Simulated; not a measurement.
Two runs on BePd

The cell is COD entry 9008808, as deposited and not checked against the literature; nothing was relaxed.

First run: DFT, PBE, PAW with the program's default frozen-core files, fully relativistic files with spin-orbit coupling.

Command: `dft run input.yaml --threads 1 --pin off --max-ram 2048MiB --backend cpu --events-out ev --progress --plain --runs-dir out` The run took 15 s on 1 thread of Arm Neoverse V1 (shared host), peak memory 0.47 GiB.

```yaml
crystal:
  lattice:
    - [2.813, 0.0, 0.0]
    - [0.0, 2.813, 0.0]
    - [0.0, 0.0, 2.813]
  atoms:
    - { symbol: Be, position: [0.0, 0.0, 0.0] }
    - { symbol: Pd, position: [0.5, 0.5, 0.5] }
kpoints:
  mp_grid: { grid: [12, 12, 12] }
  band_path:
    path:
      - [0.0, 0.0, 0.0]
      - [0.0, 0.5, 0.0]
      - [0.5, 0.5, 0.0]
      - [0.0, 0.0, 0.0]
      - [0.5, 0.5, 0.5]
      - [0.0, 0.5, 0.0]
      - [0.5, 0.5, 0.5]
      - [0.5, 0.5, 0.0]
    npoints: 5
scf:
  occupations: { method: fermi_dirac, width: 0.08 }
hamiltonian:
  xc: pbe
  pseudopotentials: { kind: paw_fr }
output:
  forces: true
  stress: true
  eigenvalues: true
  efg: { contact_densities: true }
magnetization:
  noncollinear: true
  spin_orbit: true
```

Result: converged; pressure 3.10 GPa; no gap on the k mesh; 8 SCF iterations.

Spin polarisation is left out, and whether a magnetic state lies lower isn't shown here.

The input is then changed:

```diff
@@ -8,5 +8,5 @@
     - { symbol: Pd, position: [0.5, 0.5, 0.5] }
 kpoints:
-  mp_grid: { grid: [12, 12, 12] }
+  mp_grid: { grid: [12, 12, 12], shift: [0.5, 0.5, 0.5] }
   band_path:
     path:
```

Question: What does the second run give?

Answer: It converged; energy at zero smearing +0.4 meV/atom from the first run; pressure 3.00 GPa; no gap on the k mesh; 8 SCF iterations.
